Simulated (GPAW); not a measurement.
The system is TiAg.

```
Ag Ti
1.0
     2.90381    0.00000    0.00000
     0.00000    2.90381    0.00000
     0.00000    0.00000    8.13270
Ag Ti
2 2
Direct
  0.50000 0.00000 0.62675
  0.00000 0.50000 0.37325
  0.50000 0.00000 0.11651
  0.00000 0.50000 0.88349
```

The cell comes from a database or a generator and needn't be the stable form of this composition.

```yaml
Program: GPAW 26.7.0
Task: relaxation of cell and atoms
Functional: PBEsol
Dispersion: D3(BJ)
Potentials_or_basis: PAW data sets generated in the run's folder for this functional
Cutoff: 600 eV
Basis: pw
k_mesh: 6 × 6 × 3
Occupations: fermi-dirac, width 0.05 eV
Spin: no spin polarisation
```

At the start: pressure -9.1 GPa; volume 17.14 Å³/atom.

Q: Where does the relaxation end?

A: Over 6 steps the energy falls by 36.7 meV/atom and the volume is 15.85 Å³/atom (-7.5 %); space group P4/nmm (No. 129, to 0.05 Å).

The path:
| step | energy change (eV) | largest force (eV/Å) | pressure (GPa) | volume (Å³) |
| --- | --- | --- | --- | --- |
| 1 | 0.0000 | 0.1191 | -9.06 | 68.58 |
| 2 | -0.0364 | 0.1242 | -8.04 | 67.87 |
| 3 | -0.1421 | 0.0753 | 1.27 | 62.88 |
| 4 | -0.1461 | 0.0694 | -0.04 | 63.46 |
| 5 | -0.1463 | 0.0542 | 0.01 | 63.43 |
| 6 | -0.1467 | 0.0204 | 0.03 | 63.40 |

Final structure:
```cif
data_structure
_symmetry_space_group_name_H-M 'P 1'
_symmetry_Int_Tables_number 1
_cell_length_a 2.8279
_cell_length_b 2.8279
_cell_length_c 7.9279
_cell_angle_alpha 90.000
_cell_angle_beta 90.000
_cell_angle_gamma 90.000
_cell_volume 63.40
loop_
_atom_site_label
_atom_site_type_symbol
_atom_site_fract_x
_atom_site_fract_y
_atom_site_fract_z
_atom_site_occupancy
Ag1 Ag 0.50000 0.00000 0.62614 1
Ag2 Ag 0.00000 0.50000 0.37386 1
Ti1 Ti 0.50000 0.00000 0.11914 1
Ti2 Ti 0.00000 0.50000 0.88086 1
```

Caveat: the k mesh is coarse (spacing up to 0.36 Å⁻¹), so the values aren't converged; the real-space grid changes only in steps as the cell moves; pairwise dispersion overbinds metals, which lowers pressure and volume.

Timing: the PBEsol+D3(BJ) cell relaxation behind this (4 atoms in its input) took 4.5 min (wall time) on one thread of Arm Neoverse V1. The host was shared with other jobs.
